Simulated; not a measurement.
YSi2:

```xyz
3
Lattice="3.8500 0.0000 0.0000 -1.9250 3.3342 0.0000 0.0000 0.0000 4.1400" Properties=species:S:1:pos:R:3 pbc="T T T"
Y     0.0000    0.0000    0.0000
Si    1.9250    1.1114    2.0700
Si    0.0000    2.2228    2.0700
```

| Quantity | Value |
| --- | --- |
| Program | unnamed code |
| Task | relaxation of cell and atoms |
| Functional | BLYP |
| Potentials or basis | built-in PAW |
| Cutoff | 420 eV (not typed: the program's choice for these potentials) |
| k mesh | 8 × 8 × 7 |
| Occupations | fermi-dirac, width 0.05 eV |
| Spin | no spin polarisation |

At the start: volume 17.71 Å³/atom.

Problem. Where does the relaxation end?

Solution. It ends after 6 steps and the volume is 20.32 Å³/atom (+14.7 %); space group P6/mmm (No. 191, to 0.05 Å).

Step by step:
```csv
step,energy change (eV),largest force (eV/Å),volume (Å³)
1,0.0000,0.0000,53.14
2,-0.3259,0.0000,60.04
3,-0.4136,0.0000,59.99
4,-0.4230,0.0000,60.56
5,-0.4253,0.0000,60.96
6,-0.4289,0.0000,60.96
```

Final structure:
```yaml
crystal:
  lattice:
    - [4.17673, 0.00000, 0.00000]
    - [-2.08837, 3.61716, 0.00000]
    - [0.00000, 0.00000, 4.03521]
  atoms:
    - { symbol: Y, position: [0.00000, 0.00000, 0.00000] }
    - { symbol: Si, position: [0.66667, 0.33333, 0.50000] }
    - { symbol: Si, position: [0.33333, 0.66667, 0.50000] }
```

Caveat: the plane-wave basis is chosen anew once the cell has moved, so the energies of steps on either side of that aren't comparable; the PAW data sets come from PBE, with cores solved anew for the run's functional, which leaves a small shift of forces and pressure.

Run time: the BLYP cell relaxation behind this (3 atoms in its input) took 8.5 s of wall time on 2 threads of Arm Neoverse V1, with a peak memory of 0.36 GiB. Command: `dft run input.yaml --threads 2 --pin off --max-ram 5632MiB --backend cpu --events-out ev --progress --plain --runs-dir out`. The host was shared with other jobs. The program was a development build.
